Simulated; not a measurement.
# NiPt (P-1): single point with RPBE

Aim: the single point of NiPt with RPBE.

Everything below comes from runs of the program. Logs are shortened: lines on timing, memory, paths and dates and some standing lists are left out, and cuts for length are marked.

**1. The cell of the first run**

The typed cell holds 4 atoms: a = 3.833 Å, b = 3.800 Å, c = 3.614 Å, α = 87.86°, β = 87.57°, γ = 89.72°.

The cell comes from a database or a generator and needn't be the stable form of this composition.

**2. Single point, RPBE, collinear spin, antiferromagnetic start (cell strained at random at fixed volume)**

input.yaml reads:

```yaml
crystal:
  lattice:
    - [2.703469, 2.715811, 0.081561]
    - [-2.680209, 2.692551, 0.071605]
    - [0.006573, 0.101123, 3.612996]
  atoms:
    - { symbol: Pt, position: [0.0, 0.0, 0.0] }
    - { symbol: Pt, position: [0.5, 0.5, 0.0] }
    - { symbol: Ni, position: [0.5, 0.0, 0.5], spin: 1.0 }
    - { symbol: Ni, position: [0.0, 0.5, 0.5], spin: -1.0 }
hamiltonian:
  xc: rpbe
  pseudopotentials: { kind: paw }
magnetization:
  spin_polarized: true
kpoints:
  mp_grid: { grid: [7, 7, 7] }
scf:
  occupations: { method: gaussian, width: 0.01 }
output:
  forces: true
  stress: true
  eigenvalues: true
```

Potentials or basis: built-in PAW.

The run is started by

```sh
> dft run input.yaml --threads 2 --pin off --max-ram 5632MiB --backend cpu --events-out ev --progress --plain --runs-dir out
```

What it wrote:

```text
Warning: RAYON_NUM_THREADS=2 ignored (pool sized by the plan → 2); use --threads N
Engine: dft, aarch64-unknown-linux-gnu
Pseudopotentials: kind: paw
Pseudopotential: Pt, paw, valence charge 18, recommended cutoff 420 eV (normal), Pt.paw
Pseudopotential: Ni, paw, valence charge 18, recommended cutoff 420 eV (normal), Ni.paw
Functional definition: RPBE
  parameter kappa = 0.804
  parameter beta = 0.06672455060314922
  exchange = rpbe_x(kappa = kappa, mu = beta*pi^2/3)
  correlation = pbe_c(beta = beta)
Crystal: 4 atoms, lattice volume = 52.557 Å³
Basis set: ecut = 420 eV, 1019 PW (Γ), exchange–correlation on 54×54×50 points (8 copies of the dense FFT grid, shifted against one another)
Bands: 45, of which v1, the nominal top of the filled ones, is band 36 counted from 1 (35 counted from 0)
Symmetry: 2 space group operations
Space group: P-1 (ITA 2), of the structure as read, at distance tolerance 3.7e-5 Å
Magnetic group: BNS 2.7 (UNI 7), of the structure as read, at distance tolerance 3.7e-5 Å
k-points: 172 of 343
Non-local potential: Pt, projectors of the file, l = 0: 3, l = 1: 2, l = 2: 2, l = 3: 1
Non-local potential: Ni, projectors of the file, l = 0: 3, l = 1: 2, l = 2: 3, l = 3: 1
PAW form: soft (Blöchl's): semilocal exchange-correlation on the pseudo side does not see the compensation charge
PAW frozen core: Pt, regenerated for the run's functional, and the local potential with it (the file was generated under x = pbe(κ = 0.804, μ = 0.2195149727645171), c = pbe(β = 0.06672455060314922))
PAW frozen core: Ni, regenerated for the run's functional, and the local potential with it (the file was generated under x = pbe(κ = 0.804, μ = 0.2195149727645171), c = pbe(β = 0.06672455060314922))
PAW one-centre angular grid: Pt, 590 points (default); XC on 64 Gauss nodes
PAW one-centre angular grid: Ni, 590 points (default); XC on 64 Gauss nodes
Initial density: superposition of atomic densities (chi_scale 0.1, normalization cell)
Starting moments: Σ|m| = 2 μB on 2 of 4 sites
Starting magnetic order: antiferromagnet; a translation exchanges its spin sublattices: spin-degenerate at every k-point
Initial wavefunctions: pseudopotential atomic-orbital guess
Functional: x = rpbe, c = pbe(β = 0.06672455060314922)
[... 40 lines left out ...]
SCF converged after 16 iterations
Magnetization: -0.0000 μB (36.0000 up, 36.0000 down)
Absolute magnetization: 1.0416 μB (∫|ρ↑−ρ↓|, with the PAW one-centre terms)
Spin contamination: 0.5280 ħ² per cell (⟨S²⟩ above its minimum at these occupations)
Per-site moments (μB) at R_I (Å): [(-0.00037002816566150464, 1.0612508884647787), (0.0003724207753250969, 1.0612508884647787), (0.4358687165738854, 1.0612508884647787), (-0.4358790582385593, 1.0612508884647787)]
Free energy (F): -36763.286034 eV
Harris-Foulkes:  -36763.286034 eV  (|F-HF|=3.29e-8)
Internal energy: -36763.285733 eV  (E = F + TS)
E sigma→0 (E₀):  -36763.285884 eV
Entropy (-TS):   -0.000301 eV (-0.075 meV/atom)
Fermi energy:    20.909962 eV
--- Per-component energies (eV) ---
  E_band       = -806.537566
  E_kinetic    = 1840.281532
  E_local      = -10051.782763  (includes V_loc(G=0)·N_el)
  E_nonlocal   = 1674.381930
  E_hartree    = 4094.615041
  E_xc         = -694.053096
  E_vxc        = -824.538279  (∫ρ·V_xc dr)
  E_paw        = -22209.842565  (= ΣΔE_a)
  E_vpaw       = -1634.110513  (= ΣTr[D̂ρ^β])
  E_aug_tail   = 0.001562  (compensation charges beyond the density's cutoff)
  E_ewald      = -11416.724040
  E_core_change = -0.163333  (= ΣΔE_core)
  E_smearing   = -0.000301  (= −TS)
  E_closure    = 0.000000  (closes the sum)
  Σ components = -36763.286034   (vs F -36763.286034, Δ=0.00e0)
--- Forces (eV/Å), atoms counted from 1 ---
  atom   1  Pt     0.00000000     0.00000000     0.00000000
  atom   2  Pt     0.00000000     0.00000000     0.00000000
  atom   3  Ni     0.00000000     0.00000000     0.00000000
  atom   4  Ni     0.00000000     0.00000000     0.00000000
  max |Σ_I F_I| component: 0.00e0 eV/Å
--- Stress (GPa, compression-positive) ---
        9.572937      -0.568124      -0.166795
       -0.568124       8.276088      -6.966344
       -0.166795      -6.966346       9.064864
  P = ⅓ Tr σ = 8.9713 GPa (89.713 kbar)
--- Band table (eV; the first three rows and the last of 344) ---
  k-point 0 ↑: bands = ["-82.3889", "-81.8625", "-77.5566", "-77.5237", "-42.7989", "-42.6748", "-42.6622", "-42.2639", "-42.1866", "-42.1349", "-31.9725", "-31.9527", "-31.7636", "-31.6835", "-31.6621", "-31.6444", "11.2936", "14.1745", "14.9047", "14.9778", "15.7282", "15.7563", "15.9167", "18.0647", "18.1460", "19.1235", "19.7068", "20.1314", "20.7098", "20.7527", "20.8203", "21.0223", "21.1301", "21.1933", "21.4905", "21.5420", "21.8579", "22.6010", "22.7703", "23.8260", "29.1246", "31.0238", "31.6781", "31.9991", "32.8503"]
  k-point 1 ↑: bands = ["-82.3889", "-81.8624", "-77.5566", "-77.5237", "-42.7989", "-42.6747", "-42.6622", "-42.2638", "-42.1865", "-42.1349", "-31.9727", "-31.9529", "-31.7660", "-31.6853", "-31.6622", "-31.6447", "11.5595", "14.2890", "14.9709", "15.0752", "15.7792", "15.8111", "16.1851", "18.1533", "18.2348", "19.0217", "19.7596", "20.0247", "20.2595", "20.3138", "20.5884", "20.7512", "20.7812", "21.0204", "21.0686", "21.1680", "21.8588", "22.6298", "23.8476", "23.9911", "29.1469", "30.1174", "32.5647", "33.1040", "33.1942"]
  k-point 2 ↑: bands = ["-82.3888", "-81.8624", "-77.5566", "-77.5236", "-42.7990", "-42.6745", "-42.6621", "-42.2638", "-42.1863", "-42.1349", "-31.9731", "-31.9533", "-31.7713", "-31.6893", "-31.6623", "-31.6454", "12.2798", "14.5692", "15.1276", "15.3041", "15.9154", "15.9585", "16.9245", "18.3925", "18.4870", "18.7908", "19.2352", "19.2773", "19.7238", "19.9203", "20.2562", "20.4286", "20.4693", "20.5047", "20.5451", "20.7553", "20.7881", "21.8611", "25.7469", "25.8980", "29.0526", "29.2923", "31.5990", "32.1536", "32.9927"]
  k-point 171 ↓: bands = ["-82.3887", "-81.8625", "-77.5432", "-77.5370", "-42.7986", "-42.6738", "-42.6618", "-42.2639", "-42.1876", "-42.1354", "-31.9184", "-31.8682", "-31.7749", "-31.7538", "-31.7092", "-31.6749", "13.8752", "14.8092", "16.0502", "16.2896", "16.3888", "16.5663", "16.9005", "17.0092", "17.2930", "17.7675", "18.3316", "18.5131", "19.4711", "19.6119", "19.6729", "19.7794", "20.0346", "20.4400", "20.6034", "20.7288", "20.7925", "21.1991", "26.3855", "26.7580", "27.7083", "29.1394", "32.3101", "32.9189", "33.5849"]
```

It took 4.1 min on 2 threads of Arm Neoverse V1, shared host; peak memory 2.4 GiB.

What came out:

* Free energy: -36763.2860 eV
* Pressure: 9.0 GPa
* Band gap on the k mesh: none (metal or under the smearing width)
* Net moment: 0.00 μB per cell
* Absolute moment: 1.04 μB per cell
* Site moments: Pt -0.00, +0.00; Ni +0.44, -0.44 μB

Levels at points of the mesh, in eV from the Fermi level:
Spin up:
| k point | band 33 | band 34 | band 35 | band 36 | band 37 | band 38 | band 39 | band 40 |
| --- | --- | --- | --- | --- | --- | --- | --- | --- |
| (0.00, 0.00, 0.00) | 0.22 | 0.28 | 0.58 | 0.63 | 0.95 | 1.69 | 1.86 | 2.92 |
Spin down:
```tsv
k point	band 33	band 34	band 35	band 36	band 37	band 38	band 39	band 40
(0.00, 0.00, 0.00)	0.22	0.28	0.58	0.63	0.95	1.69	1.86	2.92
```

Caveat: the magnetic or orbital state may not be the lowest; the PAW data sets come from PBE, with cores solved anew for the run's functional, which leaves a small shift of forces and pressure.
